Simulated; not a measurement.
## SbPb: the effect of target pressure

The system is SbPb.

```
CELL_PARAMETERS angstrom
0.00000 3.16124 3.16124
3.16124 0.00000 3.16124
3.16124 3.16124 0.00000
ATOMIC_POSITIONS crystal
Pb 0.00000 0.00000 0.00000
Sb 0.50000 0.50000 0.50000
```

The cell comes from a database or a generator and needn't be the stable form of this composition.

Alike in all runs:

* Program: an electronic-structure code
* Task: relaxation of cell and atoms
* Functional: PBE
* Potentials or basis: built-in PAW
* Cutoff: 420 eV (not typed: the program's choice for these potentials)
* k mesh: 7 × 7 × 7
* Occupations: fermi-dirac, width 0.05 eV
* Spin: no spin polarisation

Each run relaxes the cell or the atoms first.

| target pressure | relaxed volume (Å³/atom) |
| --- | --- |
| 0 GPa | 32.56 |
| 2 GPa | ? |
| 5 GPa | 29.63 |
| 10 GPa | 27.69 |
| 20 GPa | 25.17 |
| 30 GPa | 23.50 |

Question: What does the run with target pressure 2 GPa give?

Answer: Relaxed volume 31.19 Å³/atom.

Worked out: In Murnaghan's law V^(-B') rises as a straight line in P. The other rows fit best with B' = 4.2, V0 = 32.58 Å³/atom and B0 = 43 GPa, which gives 31.22 Å³/atom at 2 GPa, against the run's 31.19.

Caveats: the plane-wave basis is chosen anew once the cell has moved, so the energies of steps on either side of that aren't comparable; the volume moved by over 15 % (some runs).

Run times: 6 timed runs behind this (PBE cell relaxation; inputs of 2 atoms) needed 3.8 to 6 s of wall time each (median 4.6 s), on 2 threads of Arm Neoverse V2. Launch command: `dft run input.yaml --threads 2 --pin off --max-ram 5632MiB --backend cpu --events-out ev --progress --plain --runs-dir out`. The hosts were shared, so the times are rough. The program was a development build.
